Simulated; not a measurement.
Crystal: GaP.

```
CELL_PARAMETERS angstrom
3.84172 0.00000 0.00000
-1.92086 3.32703 0.00000
0.00000 0.00000 6.33293
ATOMIC_POSITIONS crystal
Ga 0.33333 0.66667 0.00005
Ga 0.66667 0.33333 0.50005
P 0.33333 0.66667 0.37395
P 0.66667 0.33333 0.87395
```

Measurements of this composition are mostly on another form, of space group No. 216.

| Quantity | Value |
| --- | --- |
| Program | unnamed code |
| Task | relaxation of cell and atoms |
| Functional | RPBE |
| Potentials or basis | built-in PAW |
| Cutoff | 420 eV (not typed: the program's choice for these potentials) |
| k mesh | 8 × 8 × 4 |
| Occupations | fermi-dirac, width 0.05 eV |
| Spin | no spin polarisation |

At the start: volume 20.24 Å³/atom.

Task: Where does the relaxation end?

Result: It ends after 5 steps and the volume is 21.43 Å³/atom (+5.9 %); space group P6_3mc (No. 186, to 0.05 Å).

The path:
```
step  energy change (eV)  largest force (eV/Å)  volume (Å³)
   1              0.0000                0.0051        80.94
   2             -0.0581                0.0029        84.19
   3             -0.0639                0.0001        85.56
   4             -0.0639                0.0001        85.71
   5             -0.0652                0.0001        85.71
```

Final structure:
```
Ga P
1.0
     3.91745    0.00000    0.00000
    -1.95872    3.39261    0.00000
     0.00000    0.00000    6.44875
Ga P
2 2
Direct
  0.33333 0.66667 0.99985
  0.66667 0.33333 0.49985
  0.33333 0.66667 0.37415
  0.66667 0.33333 0.87415
```

Caveat: the plane-wave basis is chosen anew once the cell has moved, so the energies of steps on either side of that aren't comparable; the PAW data sets come from PBE, with cores solved anew for the run's functional, which leaves a small shift of forces and pressure.

The RPBE cell relaxation behind this (4 atoms in its input) took 12 s of wall time on 2 threads of Arm Neoverse V2, with a peak memory of 0.31 GiB. The command was `dft run input.yaml --threads 2 --pin off --max-ram 5120MiB --backend cpu --events-out ev --progress --plain --runs-dir out`. The host was shared with other jobs. The program was a development build.
